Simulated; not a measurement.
An inverse problem

Cell vectors (Å):

```
 1.4449  0.8342  5.1220
-1.4449  0.8342  5.1220
 0.0000 -1.6684  5.1220
```

| atom | a | b | c |
| --- | --- | --- | --- |
| Na | 0.0000 | 0.0000 | 0.0000 |
| Co | 0.5000 | 0.5000 | 0.5000 |
| X | 0.2292 | 0.2292 | 0.2292 |
| X | 0.7708 | 0.7708 | 0.7708 |

All numbers below come from PBEsol, all-electron LAPW, scalar-relativistic. k mesh 8×8×8, fixed occupations.

Harmonic phonons of a crystal by Kohn-Sham DFT at the given cell, standard atomic masses, acoustic sum rule imposed; negative wavenumbers are unstable modes.

| point | q a (r.l.u.) | q b (r.l.u.) | q c (r.l.u.) | branch | phonon wavenumber (cm⁻¹) |
| --- | --- | --- | --- | --- | --- |
| Gamma | 0 | 0 | 0 | 4 | 196.8 |
| Gamma | 0 | 0 | 0 | 6 | 299.8 |
| Gamma | 0 | 0 | 0 | 7 | 466.4 |
| Gamma | 0 | 0 | 0 | 9 | 535.5 |
| Gamma | 0 | 0 | 0 | 11 | 547.3 |
| Gamma | 0 | 0 | 0 | 12 | 575.4 |

Task: All X atoms are one element. Which one was computed?

Result: O; the crystal is NaCoO₂ (R-3m, a database entry that needn't be its stable phase).

Keep in mind: zone-boundary modes aren't tested; no LO-TO term at the zone centre.

Run time: the PBEsol phonon run behind this took 4.7 min (wall time) on one thread of Intel Xeon 6975P-C (Granite Rapids), with a peak memory of 1 GiB. The command was `dft run input.yaml --threads 1 --pin off --max-ram 3072MiB --backend cpu --events-out ev --progress --plain --runs-dir out`. The host was shared, so the time is rough. The program was a development build.
